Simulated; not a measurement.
Input and command of a calculation (plane waves; scalar-relativistic PAW potentials unless the input names others):

```yaml
crystal:
  lattice:
    - [2.41960305, 0.0, 0.0]
    - [0.0, 2.41960305, 0.0]
    - [0.0, 0.0, 2.41960305]
  atoms:
    - { symbol: Sb, position: [0.0, 0.0, 0.0] }
basis:
  ecutwfc: 500
kpoints:
  mp_grid: { grid: [14, 14, 14] }
hamiltonian:
  xc: r2scan
scf:
  occupations: { method: gaussian, width: 0.1 }
  max_iter: 60
output:
  forces: true
  eigenvalues: true
  stress: true
```

```bash
dft run input.yaml --threads 1 --pin off --max-ram 2560MiB --backend cpu --events-out ev --progress --plain --runs-dir out
```

Abridged log:
```
Basis set: ecut = 500 eV, 365 PW (Γ), exchange–correlation on 72×72×72 points (64 copies of the dense FFT grid, shifted against one another)
Bands: 12, of which v1, the nominal top of the filled ones, is band 8 counted from 1 (7 counted from 0)
Symmetry: 48 space group operations
k-points: 120 of 2744
SCF iter   1: F=—  HF=-6493.257143 eV  |F-HF|=—  |Δ(HF+E_count)|=         —  Δρ=4.56e-3  dr2=1.23e-3  dr2_τ=3.38e-2  ethr=1.77e-3  ⟨swp⟩=5.3  Hψ=8910  notcnv=0
SCF iter   2: F=—  HF=-6493.321934 eV  |F-HF|=—  |Δ(HF+E_count)|=   6.48e-2  Δρ=4.08e-3  dr2=1.43e-3  dr2_τ=3.29e-5  ethr=8.17e-6  ⟨swp⟩=2.1  Hψ=3791  notcnv=0  defer=54
SCF iter   3: F=—  HF=-6493.322574 eV  |F-HF|=—  |Δ(HF+E_count)|=   6.40e-4  Δρ=1.52e-3  dr2=1.88e-4  dr2_τ=4.42e-6  ethr=8.17e-6  ⟨swp⟩=1.6  Hψ=1496  notcnv=0  defer=54
SCF iter   4: F=—  HF=-6493.322703 eV  |F-HF|=—  |Δ(HF+E_count)|=   1.29e-4  Δρ=7.70e-5  dr2=4.05e-7  dr2_τ=1.10e-8  ethr=1.25e-6  ⟨swp⟩=2.0  Hψ=1682  notcnv=0  defer=54
SCF iter   5: F=—  HF=-6493.322705 eV  |F-HF|=—  |Δ(HF+E_count)|=   2.49e-6  Δρ=1.01e-5  dr2=6.71e-9  dr2_τ=2.59e-10  ethr=2.70e-9  ⟨swp⟩=2.1  Hψ=2294  notcnv=0  defer=54
SCF iter   6: F=-6493.322705 eV  HF=-6493.322705 eV  |F-HF|=6.98e-10  |Δ(HF+E_count)|=   2.26e-8  Δρ=1.46e-6  dr2=1.18e-10  dr2_τ=6.36e-12  ethr=4.47e-11  ⟨swp⟩=3.8  Hψ=5416  notcnv=0
SCF 1 converged in 6 iterations: F = -6493.322705 eV  dr2 = 1.18e-10
SCF converged after 6 iterations
Free energy (F): -6493.322705 eV
Harris-Foulkes:  -6493.322705 eV  (|F-HF|=6.98e-10)
Internal energy: -6493.320907 eV  (E = F + TS)
E sigma→0 (E₀):  -6493.321806 eV
Entropy (-TS):   -0.001798 eV (-1.798 meV/atom)
Fermi energy:    26.561346 eV
--- Forces (eV/Å), atoms counted from 1 ---
  atom   1  Sb     0.00000000     0.00000000     0.00000000
--- Stress (GPa, compression-positive) ---
      236.685023       0.000000       0.000000
        0.000000     236.685023       0.000000
        0.000000       0.000000     236.685023
  P = ⅓ Tr σ = 236.6850 GPa (2366.850 kbar)
```

**Question.** The run was meant for a cell not far from equilibrium. What is wrong with this input?

**Answer.** The fault is a lattice far too small (lattice vectors times 0.800). Setting it back cures it. The run converged all the same, with an energy at zero smearing 5.7 eV/atom above the reference's, pressure 236.69 GPa, largest force 0.000 eV/Å, no gap on the mesh, so convergence alone doesn't show that an input is right. A reference run of the cell with lattice vectors 3.0245 0.0000 0.0000; 0.0000 3.0245 0.0000; 0.0000 0.0000 3.0245 Å and the atoms in their places converged with pressure 4.09 GPa, largest force 0.000 eV/Å, no gap on the mesh.

The run took 2.9 s on 1 thread of Arm Neoverse V2, on a shared host, peak memory 0.3 GiB.